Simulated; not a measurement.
Convergence of GaIr

```xyz
2
Lattice="3.0040 0.0000 0.0000 0.0000 3.0040 0.0000 0.0000 0.0000 3.0040" Properties=species:S:1:pos:R:3 pbc="T T T"
Ga    0.0000    0.0000    0.0000
Ir    1.5020    1.5020    1.5020
```

Atoms are numbered in the order listed.

The geometry is COD entry 1523837, unchecked; take it as a test cell.

No spin–orbit coupling, which matters for the heavy atoms here.

These are results of DFT, PBE, PAW with the program's default frozen-core files, scalar-relativistic, not measurements.

Settings: a Γ-centred 12×12×12 k mesh, Fermi–Dirac smearing of 0.05 eV, cutoff 420 eV, no spin polarisation. One setting is then changed at a time.

| k mesh | free energy less the base's (meV/atom) | P (GPa) |
| --- | --- | --- |
| 12×12×12 (base) | 0.0 | 12.92 |
| 4×4×4 | ? | ? |
| 6×6×6 | 1.8 | 13.08 |
| 9×9×9 | 1.7 | 12.91 |
| 17×17×17 | 0.2 | 12.91 |

(1) Fill in "P (GPa)" for the row "4×4×4".

(2) Fill in "free energy less the base's (meV/atom)" for the row "4×4×4".

Results:

(1) 15.52.

(2) 97.2.

Timing: 5 timed runs behind this (inputs of 2 atoms) needed 1.9 to 14 s of wall time each (median 2.4 s), on one thread of Intel Xeon 6975P-C (Granite Rapids), where recorded. Some hosts were shared, so the times are rough. The program was a development build.
